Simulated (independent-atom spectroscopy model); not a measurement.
Calculated for a thin film: kinematic factor at the mean atomic weight, Rutherford cross section in the laboratory frame with L'Ecuyer screening, area = atoms × cross section. Energy loss, isotope splitting and nuclear resonances are left out, resolution is ideal, and atoms about as light as the ion give no peak. Conditions: 0.1 MeV ¹H ions, scattering angle 160°.

Q: Which composition gives this spectrum?

| energy (keV) | relative intensity |
| --- | --- |
| 90.7 | 20.0 |
| 94.8 | 25.0 |
| 96.4 | 100.0 |

In this model the signal per atom, relative to the largest, is 0.200 for the peak at 90.7, 0.500 for the peak at 94.8, 1.00 for the peak at 96.4.

A. Ca₂GePd₂
B. Ca₂Ge₃Pd
C. Ca₂GePd₃
D. Ca₅Ge₆Pd₆

A: A. Assignments: 90.7 Ca, 94.8 Ge, 96.4 Pd. Intensity over signal per atom gives Ca 20.0/0.200 ≈ 100, Ge 25.0/0.500 ≈ 50, Pd 100.0/1.00 ≈ 100, in the ratio 2 : 1 : 2.
